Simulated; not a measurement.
Crystal: YSb.

```
Sb Y
1.0
     0.00000    3.09500    3.09500
     3.09500    0.00000    3.09500
     3.09500    3.09500    0.00000
Sb Y
1 1
Cartesian
  0.0000 0.0000 0.0000
  3.0950 3.0950 3.0950
```

* Program: an electronic-structure code
* Task: relaxation of cell and atoms
* Functional: BLYP
* Dispersion: D3(BJ)
* Potentials or basis: built-in PAW
* Cutoff: 420 eV (not typed: the program's choice for these potentials)
* k mesh: 8 × 8 × 8
* Occupations: fermi-dirac, width 0.05 eV
* Spin: no spin polarisation

At the start: volume 29.65 Å³/atom.

Problem. Where does the relaxation end?

Solution. It ends after 5 steps and the volume is 28.58 Å³/atom (-3.6 %); space group Fm-3m (No. 225, to 0.05 Å).

Step by step:
```
step  energy change (eV)  largest force (eV/Å)  volume (Å³)
   1              0.0000                0.0000        59.29
   2             -0.0059                0.0000        55.54
   3             -0.0157                0.0000        57.26
   4             -0.0158                0.0000        57.17
   5             -0.0155                0.0000        57.17
```

Final structure:
```
Sb Y
1.0
     0.00000    3.05755    3.05755
     3.05755    0.00000    3.05755
     3.05755    3.05755    0.00000
Sb Y
1 1
Direct
  0.00000 0.00000 0.00000
  0.50000 0.50000 0.50000
```

Caveat: the plane-wave basis is chosen anew once the cell has moved, so the energies of steps on either side of that aren't comparable; the PAW data sets come from PBE, with cores solved anew for the run's functional, which leaves a small shift of forces and pressure.

Cost: the BLYP+D3(BJ) cell relaxation behind this (2 atoms in its input) took 3.7 s on 2 threads of Intel Xeon Platinum 8488C (Sapphire Rapids), with a peak memory of 0.42 GiB. Launch command: `dft run input.yaml --threads 2 --pin off --max-ram 5632MiB --backend cpu --events-out ev --progress --plain --runs-dir out`. The host was shared, so the time is rough. The program was a development build.
